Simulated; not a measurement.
TiAl: the effect of functional

The system is TiAl.

```
Ti Al
1.0
     3.15773    0.00000    0.00000
     0.00000    3.15773    0.00000
     0.00000    0.00000    3.15773
Ti Al
1 1
Direct
  0.00000 0.00000 0.00000
  0.50000 0.50000 0.50000
```

The cell comes from a database or a generator and needn't be the stable form of this composition.

The cell isn't the ideal one: volume scaled by 0.98.

Alike in all runs:

* Program: an electronic-structure code
* Task: single point
* Potentials or basis: all-electron LAPW, scalar-relativistic
* Cutoff: 208 eV (chosen from the basis error)
* Basis error allowed: 0.001 eV/atom
* k mesh: 8 × 8 × 8
* Occupations: fermi-dirac, width 0.05 eV
* Spin: no spin polarisation

| functional | pressure (GPa) |
| --- | --- |
| LDA | -3.7 |
| PBEsol | -0.1 |
| r2SCAN | ? |

**Question.** What does the run with functional r2SCAN give?

**Answer.** Pressure 1.8 GPa.

Runs at the PBE level aren't shown here.

Wall-clock times with 2 atoms in the input: LDA single point, 15 s; PBEsol single point, 18 s; r2SCAN single point, 28 s. They ran on one thread of Intel Xeon at 2.5 GHz (Skylake/Cascade Lake). Each time covers all that its run computed. The hosts were shared with other jobs. The program was a development build.
